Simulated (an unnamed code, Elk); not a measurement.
# InAs: Kohn–Sham core eigenvalues

```yaml
crystal:
  lattice:
    - [0.00000, 3.02400, 3.02400]
    - [3.02400, 0.00000, 3.02400]
    - [3.02400, 3.02400, 0.00000]
  atoms:
    - { symbol: In, position: [0.00000, 0.00000, 0.00000] }
    - { symbol: As, position: [0.75000, 0.75000, 0.75000] }
```

Atom numbers follow the list: In1, As2.

The cell is COD entry 1537448, as deposited and not checked against the literature; nothing was relaxed. It is an old determination, and later ones may differ.

Method: DFT, PBE, all-electron APW+lo, Dirac cores, scalar-relativistic bands (Elk 11.2.3 with local patches).

The runs use a Γ-centred 8×8×8 k mesh, Fermi–Dirac smearing of 0.0544 eV, R·Kmax = 8 on the mean sphere radius, lmax = 10, no spin polarisation; the unnamed code's LAPW agrees with Elk's plain run of this crystal in finding no gap (where the two part, Elk's levels and gaps are left out).

Levels are Kohn–Sham eigenvalues in eV below the Fermi level. Cores are solved by the Dirac equation on point nuclei, without Breit or QED terms; the bands are scalar-relativistic. These are initial-state values: measured binding energies are usually larger (except deep s levels of the heaviest atoms), while splittings and shifts carry over better.

In1 (sphere radius 2.37 bohr, 46.88 e inside): 1s 27733.0, 2s 4147.7, 2p1/2 3867.6, 2p3/2 3656.7, 3s 783.63, 3p1/2 670.61, 3p3/2 632.52, 3d3/2 432.70, 3d5/2 424.89, 4s 115.25
As2 (sphere radius 2.18 bohr, 30.92 e inside): 1s 11710.2, 2s 1480.47, 2p1/2 1322.06, 2p3/2 1285.50, 3s 184.60, 3p1/2 131.39, 3p3/2 126.37

What are the spin–orbit splittings of the core shells of In1?

2p 210.9 eV, 3p 38.1 eV, 3d 7.8 eV.

Shifts from these values (positive: deeper below the Fermi level) under changes of the run:

| change | In1 1s (eV) | In1 4s (eV) | As2 1s (eV) | As2 3p3/2 (eV) |
| --- | --- | --- | --- | --- |
| functional PBEsol | ? | -0.17 | -9.42 | -0.18 |
| volume scaled by 0.97 | +0.03 | +0.05 | +0.03 | +0.04 |
| volume scaled by 1.03 | -0.02 | -0.04 | -0.01 | -0.03 |
| volume scaled by 1.06 | -0.04 | -0.07 | -0.02 | -0.05 |
| functional AM05 | ? | -0.26 | -19.19 | -0.29 |

What belongs in the row "functional AM05", column "In1 1s (eV)"?

-31.00.

What belongs in the row "functional PBEsol", column "In1 1s (eV)"?

-14.88.

Wall-clock with 2 atoms in the input: unnamed code, 64 s, on one thread. Time covers all that its run computed. The unnamed code was a development build.
